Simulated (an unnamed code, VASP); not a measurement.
## Two plane-wave programs on CsBr

File INCAR:

```
SYSTEM = CsBr
  ALGO = Normal
  EDIFF = 1E-6
  ENCUT = 520
  GGA = CA
  ISIF = 2
  ISMEAR = 0
  LASPH = .TRUE.
  LCHARG = .TRUE.
  LELF = .TRUE.
  LREAL = .FALSE.
  LVHAR = .TRUE.
  LWAVE = .FALSE.
  NBANDS = 15
  NELM = 100
  PREC = Accurate
  SIGMA = 0.05
```

The input KPOINTS:

```
k-points
0
G
  6 6 6
  0 0 0
```

POSCAR

```
CsBr
1.0
    4.6074500000      0.0000000000      0.0000000000
    0.0000000000      3.9645500000      0.0000000000
    0.0000000000      0.0000000000      4.2860000000
Cs Br
1 1
Direct
    0.0000000000      0.0000000000      0.0000000000
    0.5000000000      0.5000000000      0.5000000000
```

Input for the unnamed code:

```yaml
crystal:
  lattice:
    - [4.60745, 0.0, 0.0]
    - [0.0, 3.96455, 0.0]
    - [0.0, 0.0, 4.286]
  atoms:
    - { symbol: Cs, position: [0.0, 0.0, 0.0] }
    - { symbol: Br, position: [0.5, 0.5, 0.5] }
basis:
  ecutwfc: 420
kpoints:
  mp_grid: { grid: [6, 6, 6] }
hamiltonian:
  xc: lda
scf:
  occupations: { method: gaussian, width: 0.05 }
output:
  forces: true
  stress: true
  eigenvalues: true
```

Change from the starting cell: strain +0.0750 x Voigt [1, -1, 0, 0, 0, 0], atoms carried along.

Alike in both runs: task single point; functional LDA; k mesh 6 × 6 × 6; occupations gaussian, width 0.05 eV; no spin polarisation.

|  | VASP | unnamed code |
| --- | --- | --- |
| version | VASP 6.6.1 | unnamed code |
| potentials or method | VASP PAW LDA potentials, release 64 (Cs_sv, Br) | scalar-relativistic, plane waves, PAW |
| plane-wave cutoff (eV) | 520 | 420 |
| valence electrons in the cell | 16 | 16 |

|  | VASP | unnamed code | unnamed code less VASP |
| --- | --- | --- | --- |
| gap on the k mesh at the Fermi level (eV) | 3.61 | 3.61 | +0.001 |
| least direct gap on the mesh (eV) | 3.62 | 3.62 | -0.002 |
| pressure (GPa) | -1.6 | -1.6 | -0.07 |
| largest component of the traceless stress (GPa) | 1.79 | 1.79 | -0.003 |

Caveats: spin-orbit coupling is left out, which moves the levels of the heavy elements. A k mesh can miss the band edges.
